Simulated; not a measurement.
Calculated field gradients at the nuclei for Al5C3N

The cell is an entry of the Crystallography Open Database (COD) whose atoms were relaxed with PBE, the cell held.

```cif
data_Al5C3N
_symmetry_space_group_name_H-M 'P6_3/mmc'
_symmetry_Int_Tables_number 194
_cell_length_a 3.2800
_cell_length_b 3.2800
_cell_length_c 21.5500
_cell_angle_alpha 90.000
_cell_angle_beta 90.000
_cell_angle_gamma 120.000
loop_
_atom_site_label
_atom_site_type_symbol
_atom_site_symmetry_multiplicity
_atom_site_Wyckoff_symbol
_atom_site_fract_x
_atom_site_fract_y
_atom_site_fract_z
Al1 Al 4 e 0.0000 0.0000 0.6528
Al3 Al 4 f 0.3333 0.6667 0.5475
Al9 Al 2 d 0.3333 0.6667 0.7500
C11 C 4 f 0.3333 0.6667 0.6380
C13 C 2 a 0.0000 0.0000 0.5000
N N 2 b 0.0000 0.0000 0.7500
```

One atom of each set is listed.

Computed with an electronic-structure code: DFT, PBE, plane waves and PAW, scalar-relativistic, 420 eV cutoff, Γ-centred 12×12×2 k-points, Fermi–Dirac smearing 0.05 eV.

Conventions: |V_zz| ≥ |V_yy| ≥ |V_xx|, η = (V_xx − V_yy)/V_zz, C_Q = eQV_zz/h.

²⁷Al: I = 5/2, Q = 146.6 mb; 14N: I = 1, Q = 20.44 mb. Q values from Pyykkö, Mol. Phys. 116, 1328 (2018).

```
site  atoms                   first shell  V_xx, V_yy, V_zz (10²¹ V/m²)     η  C_Q (MHz)
 Al1      4  3 C at 1.92 Å, 1 N at 2.09 Å            -3.23, -3.23, 6.45  0.00       22.9
 Al3      4            4 C at 1.95–2.15 Å             1.81, 1.81, -3.63  0.00      -12.9
 Al9      2  3 N at 1.89 Å, 2 C at 2.41 Å            -1.81, -1.81, 3.62  0.00       12.8
 C11      4           5 Al at 1.92–2.41 Å            -0.95, -0.95, 1.90  0.00          –
 C13      2                6 Al at 2.15 Å          0.041, 0.041, -0.082  0.00          –
   N      2           5 Al at 1.89–2.09 Å             0.37, 0.37, -0.73  0.00     -0.361
```

An axis of threefold or higher order runs through Al1, Al3, Al9, C11, C13 and N, so V_zz lies along it and η is zero.

C has no stable isotope with a ground-state quadrupole moment in the table, so no C_Q is given.

At this cell the principal stresses reach 8 GPa in size with PBE, which can matter for small gradients.

Run time: the run behind this (18 atoms in its input) needed 2.4 min of wall time on one thread of Arm Neoverse V1. The command was `dft run input.yaml --threads 1 --pin off --max-ram 2560MiB --backend cpu --events-out ev --progress --plain --runs-dir out`. The host was shared with other jobs. The program was a development build.
